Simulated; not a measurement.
An 8-atom cell of Mg₃ZnO₄ (Cmmm) from a materials database was relaxed with 3 functionals in a plane-wave code, cell and atoms free, the symmetry of the start kept (meshes: PBE 6×6×8, r2SCAN 6×6×8, PBEsol 6×6×8). Calculated for a static, non-magnetic cell.

The r2SCAN result:
```cif
data_structure
_symmetry_space_group_name_H-M 'P 1'
_symmetry_Int_Tables_number 1
_cell_length_a 5.1677
_cell_length_b 5.1677
_cell_length_c 2.9872
_cell_angle_alpha 90.000
_cell_angle_beta 90.000
_cell_angle_gamma 109.498
_cell_volume 75.20
loop_
_atom_site_label
_atom_site_type_symbol
_atom_site_fract_x
_atom_site_fract_y
_atom_site_fract_z
_atom_site_occupancy
Mg1 Mg 0.50000 0.50000 0.00000 1
Mg2 Mg 0.00000 0.50000 0.50000 1
Mg3 Mg 0.50000 0.00000 0.50000 1
Zn1 Zn 0.00000 0.00000 0.00000 1
O1 O 0.25264 0.74736 0.00000 1
O2 O 0.74524 0.74524 0.50000 1
O3 O 0.25476 0.25476 0.50000 1
O4 O 0.74736 0.25264 0.00000 1
```

The symmetry is Cmmm (No. 65, orthorhombic); conventional cell a = 5.965 Å, b = 8.440 Å, c = 2.987 Å, 9.40 Å³ an atom. Mg has 6 O at 2.09 Å; Mg has 6 O at 2.11 Å; Zn has 6 O at 2.13 Å; O has 5 Mg at 2.09–2.11 Å and 1 Zn at 2.13 Å; O has 4 Mg at 2.09–2.11 Å and 2 Zn at 2.13 Å.

**Question.** How does the cell change with PBE?

**Answer.** a = 6.039 Å, b = 8.545 Å, c = 3.025 Å; the volume differs by +3.8 % from r2SCAN's. Mg has 6 O at 2.11 Å; Mg has 6 O at 2.14 Å; Zn has 6 O at 2.16 Å (further sites aren't listed).

**Question.** How does the cell change with PBEsol?

**Answer.** a = 5.972 Å, b = 8.453 Å, c = 2.993 Å; the volume differs by +0.4 % from r2SCAN's. Around Mg lie 6 O at 2.09–2.10 Å; around Mg lie 6 O at 2.11 Å; around Zn lie 6 O at 2.13–2.14 Å (further sites aren't listed).

**Question.** Held at the r2SCAN cell, what mean stress does PBE find, and does its sign point to its own minimum?

**Answer.** Yes. PBE +6.19 GPa, and its relaxed volume is +3.8 % from r2SCAN's. Compression counts positive, so a positive stress asks for a larger cell.

Wall times with 8 atoms in the input: PBE band structure, 8.7 s; PBE relaxation, 19 s; PBEsol relaxation, 38 s; r2SCAN relaxation, 60 s. They ran on 4 threads of Intel Xeon at 2.5 GHz (Skylake/Cascade Lake). Launch command: `dft run input.yaml --threads 4 --pin off --max-ram 6451MiB --backend cpu --events-out ev --progress --plain --runs-dir out`. Each time covers all that its run computed. The hosts were shared, and the program was a development build.
